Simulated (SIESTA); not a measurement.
TlCl:

```xyz
2
Lattice="3.8340 0.0000 0.0000 0.0000 3.8340 0.0000 0.0000 0.0000 3.8340" Properties=species:S:1:pos:R:3 pbc="T T T"
Tl    0.0000    0.0000    0.0000
Cl    1.9170    1.9170    1.9170
```

Base run:

* Program: SIESTA 5.4.2
* Functional: revPBE
* Potentials or basis: PseudoDojo 0.4 standard (PBE files)
* Basis: DZP (energy shift 0.003 Ry; two zetas on semicore shells)
* Grid cutoff: 800 Ry
* Energy shift: 0.003 Ry
* k mesh: 7 × 7 × 7
* Occupations: fermi-dirac, width 0.05 eV
* Spin: no spin polarisation

Its results: pressure 2.8 GPa.

Problem. The run is repeated on the same cell with these changes: functional from revPBE to PBE. What comes out?

Solution. Pressure 1.2 GPa.

PBE binds more tightly than revPBE, so the same cell stands under less pressure.

Caveats: the basis of atomic orbitals isn't converged, which shifts pressures, moduli and gaps; the potentials were made for another functional, which shifts forces and pressure (some runs).

Wall times with 2 atoms in the input: revPBE band structure, 56 s; PBE band structure, 58 s. They ran on one thread of Arm Neoverse V2. Launch command: `siesta TlCl.fdf > TlCl.out 2>&1`. The times give a sense of scale, and aren't a controlled comparison. The hosts were shared with other jobs.
